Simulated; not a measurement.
Runs of the program on TaW. It takes space group Cmmm (No. 65, orthorhombic). Conventional cell: a = 3.228 Å, b = 4.614 Å, c = 4.521 Å, α = 90.00°, β = 90.00°, γ = 90.00°. Around W (site symmetry mmm) lie 4 Ta at 2.78 Å and 4 W at 2.82 Å. Around Ta (site symmetry mmm) lie 4 W at 2.78 Å and 4 Ta at 2.82 Å. The cell comes from a database or a generator and needn't be the stable form of this composition.

```csv
task,level,cell,cutoff (eV),points for each segment of the path,gap on the mesh (eV),pressure (GPa),V0 of scaled cells (Å³/atom),B0 (GPa)
equation of state,LDA,as given,420,-,-,-,16.16,276
equation of state,r2SCAN,as given,500,-,-,-,(a),259
equation of state,PBEsol,as given,420,-,-,-,16.51,264
relaxation of cell and atoms,PBEsol+D3(BJ),relaxed,420,-,none,0.0,-,-
band structure,PBEsol,as given,420,14,none,(b),-,-
```

Alike in all rows: potentials or basis built-in PAW; no spin polarisation; k mesh 10 × 10 × 6; smearing fermi-dirac 0.05 eV.

Estimate the missing entries.

(a) 16.78; (b) -5.0.

Caveats: the PAW data sets come from PBE, with cores solved anew for the run's functional, which leaves a small shift of forces and pressure; the cell was scaled at fixed shape and fractional positions, which overstates the stiffness of a crystal with free parameters, most of all of layers and chains (some runs); the plane-wave basis is chosen anew once the cell has moved, so the energies of steps on either side of that aren't comparable (some runs); pairwise dispersion overbinds metals, which lowers pressure and volume (some runs).

A k mesh can miss the band edges, and the runs leave out spin-orbit coupling on Ta, W.

A gap of «none» marks a metal or a gap under the smearing width.

Not every run made on this cell is shown here.

Wall time of the runs with 2 atoms in the input: PBEsol band structure, 11 s on 2 threads; LDA equation of state, 13 s on 2 threads; PBEsol equation of state, 17 s on one thread; r2SCAN equation of state, 28 s on 2 threads; PBEsol+D3(BJ) cell relaxation, 47 s on 2 threads. They ran on various AMD EPYC and Intel Xeon processors. This isn't a like-for-like benchmark. The hosts were shared, and the program was a development build.
